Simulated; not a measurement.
Ta2O5:

```
Ta O
1.0
     3.40078    0.00000    0.00000
    -0.00806    3.86025    0.00000
    -0.69986   -0.10829    8.18171
Ta O
2 5
Direct
  0.51129 0.99623 0.53826
  0.90726 0.00856 0.98015
  0.58029 0.00034 0.77399
  0.98289 0.98619 0.43012
  0.47247 0.00858 0.10143
  0.49368 0.49348 0.54791
  0.99212 0.50661 0.95813
```

The cell comes from a database or a generator and needn't be the stable form of this composition.

| Item | Value |
| --- | --- |
| Program | unnamed code |
| Task | relaxation of cell and atoms |
| Functional | PBEsol |
| Dispersion | D3(BJ) |
| Potentials or basis | built-in PAW |
| Cutoff | 420 eV (not typed: the program's choice for these potentials) |
| k mesh | 8 × 7 × 4 |
| Occupations | fermi-dirac, width 0.05 eV |
| Spin | no spin polarisation |

At the start: volume 15.34 Å³/atom.

How do energy, volume and symmetry change on relaxing?

It ends after 20 steps and the volume is 13.66 Å³/atom (-11.0 %); space group Cmmm (No. 65, to 0.05 Å).

Step by step:
```
step  energy change (eV)  largest force (eV/Å)  volume (Å³)
   1              0.0000                0.4317       107.41
   2             -0.1615                0.2760        99.15
   3             -0.1971                0.2797        97.10
   4             -0.3206                0.6344        94.29
   5             -0.6124                1.1681        91.20
   6             -0.7425                1.9111        88.41
   7             -0.8898                1.2635        93.86
   8             -1.1683                0.4973        94.24
   9             -1.2022                0.0635        94.82
  10             -1.2065                0.0439        95.12
  11             -1.2067                0.0167        95.08
  12             -1.2067                0.0009        95.10
  13             -1.2762                0.0050        95.10
  14             -1.2858                0.0391        95.55
  15             -1.2863                0.0067        95.56
  16             -1.2895                0.0068        95.56
  17             -1.2898                0.0018        95.58
  18             -1.2900                0.0019        95.58
  19             -1.2900                0.0027        95.60
  20             -1.2901                0.0027        95.60
```

Final structure:
```cif
data_structure
_symmetry_space_group_name_H-M 'P 1'
_symmetry_Int_Tables_number 1
_cell_length_a 3.8272
_cell_length_b 3.8513
_cell_length_c 6.7549
_cell_angle_alpha 90.002
_cell_angle_beta 106.229
_cell_angle_gamma 90.000
_cell_volume 95.60
loop_
_atom_site_label
_atom_site_type_symbol
_atom_site_fract_x
_atom_site_fract_y
_atom_site_fract_z
_atom_site_occupancy
Ta1 Ta 0.55892 0.99986 0.46930 1
Ta2 Ta 0.85255 0.00014 0.05358 1
O1 O 0.70581 0.00000 0.76144 1
O2 O 0.01955 0.99999 0.39120 1
O3 O 0.39186 0.00001 0.13164 1
O4 O 0.55265 0.49996 0.46221 1
O5 O 0.85865 0.50004 0.06063 1
```

Caveat: the plane-wave basis is chosen anew once the cell has moved, so the energies of steps on either side of that aren't comparable; the pressure holds a Pulay correction of +0.7 GPa for the finite cutoff; the PAW data sets come from PBE, with cores solved anew for the run's functional, which leaves a small shift of forces and pressure.

Cost: the PBEsol+D3(BJ) cell relaxation behind this (7 atoms in its input) took 4 min (wall time) on 4 threads of Arm Neoverse V2, with a peak memory of 0.63 GiB. Command: `dft run input.yaml --threads 4 --pin off --max-ram 11264MiB --backend cpu --events-out ev --progress --plain --runs-dir out`. The host was shared, so the time is rough. The program was a development build.
